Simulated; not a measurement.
# MnPd (P4/mmm): the size of the finite step

```xyz
2
Lattice="2.9317 0.0000 0.0000 0.0000 2.9317 0.0000 0.0000 0.0000 3.3530" Properties=species:S:1:pos:R:3 pbc="T T T"
Mn    0.0000    0.0000    0.0000
Pd    1.4658    1.4658    1.6765
```

Starting moments along z (μB): Mn1 +3.8, Pd2 +0.4.

The conventional cell has a = 2.932 Å, b = 2.932 Å, c = 3.353 Å, α = 90.00°, β = 90.00°, γ = 90.00°. Mn (atom 1) has 8 Pd at 2.67 Å and 4 Mn at 2.93 Å as nearest neighbours. Pd (atom 2) has 8 Mn at 2.67 Å and 4 Pd at 2.93 Å as nearest neighbours.

Level of theory, where no other is named: PBEsol, PAW on the program's default frozen-core files (fitted under PBE), scalar-relativistic, spin-polarised. k mesh 16×16×14, strains of ±0.005, Fermi-Dirac smearing of 0.100 eV, cutoff 420 eV. The cell was relaxed by PAW under this functional.

The converged moment is 4.37 μB for the cell that the program solved.

**Question.** Elastic constants come from stresses at strains of ±0.005 (two-point stencil): C11 = 201.5, C12 = 98.6, C13 = 150.0, C33 = 180.3, C44 = 95.9, C66 = 72.3 GPa. What does an amplitude of 0.08 give?

**Answer.** C11 = 214.7, C12 = 99.9, C13 = 152.7, C33 = 185.2, C44 = 97.4, C66 = 72.2 GPa. A large step picks up anharmonic terms.

Caveats: frozen-core PAW files fitted under PBE, their cores solved anew for the functional of the run; a lower magnetic state may exist; responses of metals move with mesh and smearing; the softest shear constant rests on one k mesh, and a soft shear can herald a distortion on cooling; elastic stability says nothing of phonons or of other phases.

Run times: of two timed runs behind this (PBEsol elastic-constant; inputs of 2 atoms), the shorter needed 3.7 min of wall time and the longer 4.5 min, on 2 threads of Arm Neoverse V1. Launch command: `dft run input.yaml --threads 2 --pin off --max-ram 6144MiB --backend cpu --events-out ev --progress --plain --runs-dir out`. The hosts were shared, and the program was a development build.
